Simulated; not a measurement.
# Ga2O3: P on a O site

What does P on a O site do to the electrons of Ga2O3? The defect is relaxed in a supercell and its densities are compared with the perfect crystal's.

Computed with an electronic-structure code (DFT PBE, scalar-relativistic, plane waves, PAW, unless a step's input says otherwise).

## (1) The structure to begin with

The structure is monoclinic, space group C2/m (No. 12). The conventional cell has a = 12.214 Å, b = 3.037 Å, c = 5.798 Å, α = 90.00°, β = 103.83°, γ = 90.00°. Ga (site symmetry m) has 4 O at 1.83 to 1.86 Å as nearest neighbours. Ga (site symmetry m) is surrounded by 6 O at 1.94 to 2.07 Å. O (site symmetry m) is surrounded by 3 Ga at 1.83 to 1.94 Å. Around O (site symmetry m) lie 4 Ga at 1.86 to 2.07 Å.

Coordinates:

```cif
data_structure
_symmetry_space_group_name_H-M 'C2/m'
_symmetry_Int_Tables_number 12
_cell_length_a 12.2140
_cell_length_b 3.0371
_cell_length_c 5.7981
_cell_angle_alpha 90.000
_cell_angle_beta 103.830
_cell_angle_gamma 90.000
_cell_volume 208.85
loop_
_atom_site_label
_atom_site_type_symbol
_atom_site_symmetry_multiplicity
_atom_site_Wyckoff_symbol
_atom_site_fract_x
_atom_site_fract_y
_atom_site_fract_z
_atom_site_occupancy
Ga1 Ga 4 i 0.59050 0.50000 0.79460 1
Ga2 Ga 4 i 0.65866 0.00000 0.31402 1
O1 O 4 i 0.66450 0.50000 0.10980 1
O2 O 4 i 0.67330 0.50000 0.56320 1
O3 O 4 i 0.99590 0.50000 0.25660 1
```

The runs take a perfect supercell of 40 atoms; the defect goes to fractional position (0.027, 0.219, 0.890).

## (2) The perfect supercell

The input, input.yaml:

```yaml
crystal:
  lattice:
    - [0.0, -6.0742, -1.0e-06]
    - [4.721011, 1.51855, 5.630009]
    - [-7.492989, 1.51855, 5.630009]
  atoms:
    - { symbol: Ga, position: [0.19865, 0.4878, 0.3068] }
    - { symbol: Ga, position: [0.44865, 0.9878, 0.8068] }
    - { symbol: Ga, position: [0.69865, 0.4878, 0.3068] }
    - { symbol: Ga, position: [0.94865, 0.9878, 0.8068] }
    - { symbol: Ga, position: [0.05135, 0.0122, 0.1932] }
    - { symbol: Ga, position: [0.30135, 0.5122, 0.6932] }
    - { symbol: Ga, position: [0.55135, 0.0122, 0.1932] }
    - { symbol: Ga, position: [0.80135, 0.5122, 0.6932] }
    - { symbol: Ga, position: [0.078505, 0.81567, 0.49835] }
    - { symbol: Ga, position: [0.328505, 0.31567, 0.99835] }
    - { symbol: Ga, position: [0.578505, 0.81567, 0.49835] }
    - { symbol: Ga, position: [0.828505, 0.31567, 0.99835] }
    - { symbol: Ga, position: [0.171495, 0.68433, 0.00165] }
    - { symbol: Ga, position: [0.421495, 0.18433, 0.50165] }
    - { symbol: Ga, position: [0.671495, 0.68433, 0.00165] }
    - { symbol: Ga, position: [0.921495, 0.18433, 0.50165] }
    - { symbol: O, position: [0.02745, 0.2194, 0.8904] }
    - { symbol: O, position: [0.52745, 0.2194, 0.8904] }
    - { symbol: O, position: [0.27745, 0.7194, 0.3904] }
    - { symbol: O, position: [0.77745, 0.7194, 0.3904] }
    - { symbol: O, position: [0.22255, 0.2806, 0.6096] }
    - { symbol: O, position: [0.72255, 0.2806, 0.6096] }
    - { symbol: O, position: [0.47255, 0.7806, 0.1096] }
    - { symbol: O, position: [0.97255, 0.7806, 0.1096] }
    - { symbol: O, position: [0.1408, 0.4549, 0.1083] }
    - { symbol: O, position: [0.3908, 0.9549, 0.6083] }
    - { symbol: O, position: [0.6408, 0.4549, 0.1083] }
    - { symbol: O, position: [0.8908, 0.9549, 0.6083] }
    - { symbol: O, position: [0.1092, 0.0451, 0.3917] }
    - { symbol: O, position: [0.3592, 0.5451, 0.8917] }
    - { symbol: O, position: [0.6092, 0.0451, 0.3917] }
    - { symbol: O, position: [0.8592, 0.5451, 0.8917] }
    - { symbol: O, position: [0.06415, 0.6242, 0.6324] }
    - { symbol: O, position: [0.56415, 0.6242, 0.6324] }
    - { symbol: O, position: [0.31415, 0.1242, 0.1324] }
    - { symbol: O, position: [0.81415, 0.1242, 0.1324] }
    - { symbol: O, position: [0.18585, 0.8758, 0.8676] }
    - { symbol: O, position: [0.68585, 0.8758, 0.8676] }
    - { symbol: O, position: [0.43585, 0.3758, 0.3676] }
    - { symbol: O, position: [0.93585, 0.3758, 0.3676] }
basis:
  ecutwfc: 420
  fft_grid_basis: typed
kpoints:
  mp_grid: { grid: [2, 2, 1] }
hamiltonian:
  xc: pbe
  pseudopotentials: { kind: paw }
scf:
  occupations: { method: gaussian, width: 0.05 }
output:
  forces: true
  stress: false
  eigenvalues: true
  bader: false
  write_density: true
  volumetric_format: npy
```

Started as:

```
> dft run input.yaml --threads 4 --pin off --max-ram 10240MiB --backend cpu --events-out ev --progress --plain --runs-dir out
```

The program printed, shortened:

```text
Warning: RAYON_NUM_THREADS=4 ignored (pool sized by the plan → 4); use --threads N
[...]
Pseudopotentials: kind: paw
Pseudopotential: Ga, paw, valence charge 13, recommended cutoff 420 eV (normal), Ga.paw
Pseudopotential: O, paw, valence charge 6, recommended cutoff 420 eV (normal), O.paw
Functional definition: PBE
[...]
Crystal: 40 atoms, lattice volume = 417.692 Å³
Basis set: ecut = 420 eV, 8183 PW (Γ), exchange–correlation on 90×108×128 points (8 copies of the dense FFT grid, shifted against one another)
Bands: 216, of which v1, the nominal top of the filled ones, is band 176 counted from 1 (175 counted from 0)
Symmetry: 8 space group operations
Space group: C2/m (ITA 12), of the structure as read, at distance tolerance 7.5e-5 Å
[...]
SCF iter   7: F=-74159.723568 eV  HF=-74159.723568 eV  |F-HF|=4.07e-9  |Δ(HF+E_count)|=   1.86e-7  Δρ=2.98e-6  dr2=3.37e-8  ethr=2.84e-11  ⟨swp⟩=8.8  Hψ=3325  notcnv=0
[...]
SCF converged after 7 iterations
Free energy (F): -74159.723568 eV
[...]
E sigma→0 (E₀):  -74159.723568 eV
Fermi energy:    9.442352 eV
[...]
--- Forces (eV/Å), atoms counted from 1 ---
  atom   1  Ga     0.10252926     0.00080564     0.06159612
  atom   2  Ga     0.10252926     0.00080564     0.06159612
  atom   3  Ga     0.10252926     0.00080564     0.06159612
  atom   4  Ga     0.10252926     0.00080564     0.06159612
  atom   5  Ga    -0.10252926    -0.00080564    -0.06159612
  atom   6  Ga    -0.10252926    -0.00080564    -0.06159612
  atom   7  Ga    -0.10252926    -0.00080564    -0.06159612
  atom   8  Ga    -0.10252926    -0.00080564    -0.06159612
[...]
--- Band table (eV) ---
[...]
```

It took 5.6 s on 4 threads of Intel Xeon Platinum 8259CL at 2.50GHz (Skylake/Cascade Lake), shared host; peak memory 1.8 GiB.

[end of part 1 of 4]
